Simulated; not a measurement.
What does the program print for the nuclei with this input?

The cell is a Materials Project structure (computed, not necessarily an observed phase).

```yaml
crystal:
  lattice:
    - [3.7297716873, -3.260128098, 0.0]
    - [3.7297716873, 3.260128098, 0.0]
    - [0.0, 0.0, 8.91300468]
  atoms:
    - { symbol: Al, position: [0.31901488, 0.31901488, 0.0] }
    - { symbol: Al, position: [0.68098512, 0.68098512, 0.5] }
    - { symbol: Al, position: [0.68098512, 0.68098512, 0.0] }
    - { symbol: Al, position: [0.31901488, 0.31901488, 0.5] }
    - { symbol: Al, position: [0.8571994, 0.1428006, 0.09841014] }
    - { symbol: Al, position: [0.1428006, 0.8571994, 0.59841014] }
    - { symbol: Al, position: [0.8571994, 0.1428006, 0.40158986] }
    - { symbol: Al, position: [0.1428006, 0.8571994, 0.90158986] }
    - { symbol: Al, position: [0.02104558, 0.617227, 0.25] }
    - { symbol: Al, position: [0.97895442, 0.382773, 0.75] }
    - { symbol: Al, position: [0.382773, 0.97895442, 0.25] }
    - { symbol: Al, position: [0.617227, 0.02104558, 0.75] }
    - { symbol: Ru, position: [0.53502658, 0.46497342, 0.25] }
    - { symbol: Ru, position: [0.46497342, 0.53502658, 0.75] }
kpoints:
  mp_grid: { grid: [6, 6, 4] }
scf:
  occupations: { method: fermi_dirac, width: 0.05 }
hamiltonian:
  xc: pbe
  pseudopotentials: { kind: paw, frozen_core: stored }
output:
  forces: true
  stress: true
  populations: true
  efg: { quadrupole_moments_barn: { Al: 0.1466, Ru: 0.079 } }
```

```sh
dft run input.yaml --threads 1 --pin off --max-ram 3072MiB --backend cpu --events-out ev --progress --plain --runs-dir out
```

Of the output, the block on the nuclei alone is shown; the set-up, the SCF iterations, energies, forces and stress are cut. One atom of each set with nearly equal values is shown.

```
--- PAW observables at the nuclei: V_zz in 10²¹ V/m², potentials from the cell's mean, atoms counted from 1 ---
  atom   1  Al V_zz =    +2.310094   η = 0.5072   by run symmetry: allowed   C_q = +8.1888 MHz
            electrostatic potential = -1232.247005 V   contact ρ = none
  atom   5  Al V_zz =    -2.603159   η = 0.5164   by run symmetry: allowed   C_q = -9.2276 MHz
            electrostatic potential = -1232.146467 V   contact ρ = none
  atom   9  Al V_zz =    -3.620443   η = 0.3483   by run symmetry: allowed   C_q = -12.8336 MHz
            electrostatic potential = -1231.814515 V   contact ρ = none
  atom  13  Ru V_zz =    +2.614567   η = 0.1241   by run symmetry: allowed   C_q = +4.9944 MHz
            electrostatic potential = -6792.443368 V   contact ρ = none
```

Hardware: 1 thread of Intel Xeon 6975P-C (Granite Rapids) (x86_64; 16 cores open to the job, memory cap 3.0 GiB, no GPU), a shared host with a load of 0.8 a core. Wall time 14 s, CPU time 14 s, peak memory 0.61 GiB.

The run finds no gap above 0.1 eV (a metal, or nearly one), so the gradients can move by 10 % or more with the k-mesh. Without spin–orbit coupling (the program notes it for Ru) the gradients can shift by some per cent, and by up to a factor of two, as the program warns.
